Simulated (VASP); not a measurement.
The system is TaP.

```
Ta P
1.0
    -1.66250    1.66250    5.70070
     1.66250   -1.66250    5.70070
     1.66250    1.66250   -5.70070
Ta P
2 2
Direct
  0.74958 0.24958 0.50000
  0.99958 0.99958 0.00000
  0.16642 0.66642 0.50000
  0.41642 0.41642 0.00000
```

The cell is a database's computed one.

Base run:

- Program: VASP 6.6.1
- Functional: PBEsol
- Potentials or basis: VASP PAW PBE potentials, release 64 (Ta_pv, P)
- Cutoff: 520 eV
- k mesh: 24 × 24 × 24
- Occupations: gaussian, width 0.1 eV
- Spin: no spin polarisation

Its results: band gap on the k mesh none (metal or under the smearing width); pressure -3.9 GPa; largest force 0.012 eV/Å.

Question: The run is repeated on the same cell with these changes: cutoff from 520 eV to 300 eV; k mesh from 24 × 24 × 24 to 12 × 12 × 12. What comes out?

Answer: Band gap on the k mesh none (metal or under the smearing width); pressure -4.3 GPa; largest force 0.013 eV/Å.

Caveats: the PAW data sets were made with another functional, which shifts forces and pressure a little; the cutoff is under 1.25 times the usual one of these potentials, so pressure, stress and relaxed cells hold a basis-set (Pulay) error (some runs).

Cost: of two timed runs behind this (PBEsol single point; inputs of 4 atoms), the shorter needed 2.7 min of wall time and the longer 62 min, on one MPI rank of Intel Xeon 6975P-C (Granite Rapids). Launch command: `mpirun -np 1 vasp_std > vasp.out`. The hosts were shared, so the times are rough.
